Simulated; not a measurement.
# Al$_{2}$O$_{3}$: work and stress of cleavage

The calculation used DFT LDA, scalar-relativistic, plane waves, PAW. Settings: plane waves to 420 eV, k-mesh 5×5×3 (Γ-centred), Gaussian smearing 0.05 eV. No spin polarisation. Energies are free energies at this smearing, counted from the undisturbed cell; pressure is positive in compression.

Zero of the scan (relaxed at this level; this form isn't the usual structure):

```yaml
crystal:
  lattice:
    - [0.00000, 5.46787, 0.00000]
    - [-4.81718, 2.73394, 0.00000]
    - [0.00000, 0.00000, 9.77858]
  atoms:
    - { symbol: Al, position: [0.67106, 0.33537, 0.08613] }
    - { symbol: Al, position: [0.67106, 0.33537, 0.58613] }
    - { symbol: Al, position: [0.00643, 0.66463, 0.08613] }
    - { symbol: Al, position: [0.00643, 0.66463, 0.58613] }
    - { symbol: Al, position: [0.99357, 0.33537, 0.83613] }
    - { symbol: Al, position: [0.99357, 0.33537, 0.33613] }
    - { symbol: Al, position: [0.32894, 0.66463, 0.83613] }
    - { symbol: Al, position: [0.32894, 0.66463, 0.33613] }
    - { symbol: O, position: [0.21932, 0.00000, 0.86676] }
    - { symbol: O, position: [0.21932, 0.00000, 0.36676] }
    - { symbol: O, position: [0.65931, 0.44211, 0.91392] }
    - { symbol: O, position: [0.65931, 0.44211, 0.41392] }
    - { symbol: O, position: [0.10141, 0.55789, 0.91392] }
    - { symbol: O, position: [0.10141, 0.55789, 0.41392] }
    - { symbol: O, position: [0.89859, 0.44211, 0.66392] }
    - { symbol: O, position: [0.89859, 0.44211, 0.16392] }
    - { symbol: O, position: [0.34069, 0.55789, 0.66392] }
    - { symbol: O, position: [0.34069, 0.55789, 0.16392] }
    - { symbol: O, position: [0.78068, 0.00000, 0.11676] }
    - { symbol: O, position: [0.78068, 0.00000, 0.61676] }
```

The cut lies on the cell's a–b face, a (0 0 1) plane (indices in the standard cell, whose axes needn't be the Cartesian ones shown) of area 26.34 Å², between layers 1.68 Å apart. Vector c is lengthened by d along the normal with the atoms' Cartesian places fixed: one unrelaxed cut a cell. The traction is positive where the two halves pull on each other.

| d (Å) | energy (J/m²) | traction (GPa) |
| --- | --- | --- |
| -0.30 | 1.55 | -130.8 |
| -0.15 | 0.30 | -44.8 |
| 0.00 | 0.00 | 0.0 |
| 0.25 | 0.45 | 30.2 |
| 0.50 | 1.32 | 36.9 |
| 0.75 | 2.23 | 35.6 |
| 1.00 | 3.08 | 31.7 |
| 1.50 | 4.41 | 20.1 |
| 2.00 | 5.11 | 9.4 |
| 3.00 | 5.62 | 2.5 |
| 4.50 | 5.82 | 0.8 |
| 6.00 | 5.90 | 0.4 |

Problem. What are the work of separation and the cleavage stress, and do they fit the universal binding curve?

Solution. The energy levels off near W ≈ 5.90 J/m² (the traction is down to 0.4 GPa), the energy of the two unrelaxed faces, 2.95 J/m² each on average. The largest sampled traction is 36.9 GPa at d = 0.50 Å, and a parabola through it and its two neighbours peaks at σ_max ≈ 37.4 GPa, d ≈ 0.58 Å. The curve E = W[1 − (1 + d/ℓ)exp(−d/ℓ)] peaks in traction at d = ℓ with σ_max = W/(eℓ); with 1 J/m² per Å = 10 GPa this W and σ_max give ℓ = 0.58 Å. A parabola through that curve at the same three d peaks at 0.60 Å, against 0.58 Å here, a fair fit. The cut parts unlike faces (O and Al/O); in an ionic crystal that makes them polar, and the energy then depends on the thickness of the slab. The opened faces are metallic here, and spin polarisation, left out, could lower W. Real crystals break at far lower stress, because cracks concentrate it, and on the plane of lowest W, which needn't be this one.

The cut is rigid; relaxing the faces lowers these energies and usually the stresses.

The gap closes along the scan, which can put kinks into the curve.

Cost: 12 runs of about 18 core-minutes in all, on Intel Xeon Processor @ 2.50GHz (Skylake/Cascade Lake) (shared hosts).